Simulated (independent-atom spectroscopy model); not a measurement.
**RbHoS₂: X-ray fluorescence**

Material: RbHoS₂, density 4.86 g/cm³ (from a cell in the Crystallography Open Database). Simulated primary fluorescence of a thick homogeneous sample (Sherman equation, xraylib cascade cross sections); no secondary enhancement or detector response. Only a fixed set of main lines is modelled (Kα, Kβ; from Sc Lℓ, Lη, Lα, Lβ1-4,6,15, Lγ1-3; from Gd Mα and Mβ, which are rough), and Siegbahn partners within 80 eV are merged at their weighted mean. Lines under 1 keV or 0.3 % are left out.

Conditions: 15 keV photons, incidence 30°, take-off 60° from the surface.

```csv
energy (keV),assignment,relative intensity,depth (μm)
1.348,"Ho Mα1,2",2.2,1.2
1.388,Ho Mβ,0.44,0.62
2.307,"S Kα1,2",0.74,0.77
5.943,Ho Lℓ,3.5,4.9
6.716,"Ho Lα1,2",100.0,6.1
6.790,Ho Lη,1.6,6.2
7.471,Ho Lβ4,12.9,7.2
7.526,Ho Lβ1,73.2,7.3
7.635,Ho Lβ6,1.2,7.4
7.653,Ho Lβ3,18.3,7.4
7.910,"Ho Lβ2,15",21.6,7.8
8.757,Ho Lγ1,11.0,6.2
9.072,"Ho Lγ2,3",5.8,5.6
```

The depth is the 1/e sampling depth of each line in this geometry.

No peak is listed for Rb: its lines are not excited, lie outside the range or fall under the cut.
